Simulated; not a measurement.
**LaC2: properties at the relaxed cell**

The task here is to estimate one member of a computed series from the others.

Program: an electronic-structure code. Level of theory: DFT PBE, scalar-relativistic, plane waves, PAW. These are calculated values, not measurements.

2 further runs of the same task are left out: 2 set aside as unsound or not needed.

## Starting point

It takes space group I4/mmm (No. 139, tetragonal). The conventional cell has a = 3.951 Å, b = 3.951 Å, c = 6.576 Å, α = 90.00°, β = 90.00°, γ = 90.00°. La (site symmetry 4/mmm) has 10 C at 2.64 to 2.87 Å as nearest neighbours. C (site symmetry 4mm) has 1 C at 1.29 Å as nearest neighbours.

Coordinates:

```xyz
3
Lattice="-1.9753 1.9753 3.2881 1.9753 -1.9753 3.2881 1.9753 1.9753 -3.2881" Properties=species:S:1:pos:R:3 pbc="T T T"
La    0.0000    0.0000    0.0000
C     0.0000    0.0000    2.6407
C     0.0000    0.0000    3.9355
```

This cell was relaxed beforehand with the same method: volume 17.11 Å³/atom, gap on the mesh none (metal).

The first run:

input.yaml reads:

```yaml
crystal:
  lattice:
    - [-1.9553503498, 1.9553503498, 3.254876474]
    - [1.9553503498, -1.9553503498, 3.254876474]
    - [1.9553503498, 1.9553503498, -3.254876474]
  atoms:
    - { symbol: La, position: [0.0, 0.0, 0.0] }
    - { symbol: C, position: [0.4015579244, 0.4015579244, 0.0] }
    - { symbol: C, position: [0.5984420756, 0.5984420756, 0.0] }
basis:
  ecutwfc: 420
kpoints:
  mp_grid: { grid: [16, 16, 16] }
hamiltonian:
  xc: pbe
scf:
  occupations: { method: gaussian, width: 0.1 }
output:
  forces: true
  stress: true
  eigenvalues: true
relax:
  adjacent_minimum: "off"
  f_tol: 0.01
  max_steps: 30
  cell: { stress_tol: 0.1, fix: [volume] }
```

On the command line:

```console
dft run input.yaml --threads 1 --pin off --max-ram 2560MiB --backend cpu --events-out ev --progress --plain --runs-dir out
```

Among the steps run: The cell scaled to 0.97 of its volume; Volume × 1.03; The cell scaled to 0.94 of its volume; Volume × 1.06; Volume × 0.91; Point at V/V0 = 1.10; Point at V/V0 = 0.88.

One of the session's tables, all rows but one given; the rest of the session is left out.

It belongs to the step «Equation of state». 

| volume (Å³/atom) | energy above the lowest point (meV/atom) | pressure (GPa) |
| --- | --- | --- |
| 15.053 | 85.9 | 15.13 |
| 15.567 | 45.4 | 10.34 |
| 16.080 | 19.0 | 6.30 |
| 16.593 | ? | ? |
| 17.106 | 0.0 | 0.01 |
| 17.619 | 4.0 | -2.42 |
| 18.132 | 15.2 | -4.46 |
| 18.817 | 39.2 | -6.66 |

**Question.** Estimate the row for volume (Å³/atom) = 16.593.

Worked estimate for «energy above the lowest point (meV/atom)». A straight line through the neighbours (16.080, 19.0) and (17.106, 0.0) gives 19.0 + (0.0 − 19.0) × (16.593 − 16.080) / (17.106 − 16.080) = 9.5; a parabola fitted to 4 rows on both sides gives 4.4.

The run gave: energy above the lowest point (meV/atom): 4.5; pressure (GPa): 2.89. In «energy above the lowest point (meV/atom)» the line misses by +5.0 and the parabola by -0.1.

Wall time of the runs with 3 atoms in the input, where recorded: PBE cell relaxation, 73 s; PBE fixed-volume relaxation (7 runs), 86 to 96 s each. They ran on one thread of Arm Neoverse V1. Each time covers all that its run computed. The hosts were shared with other jobs. The program was a development build.
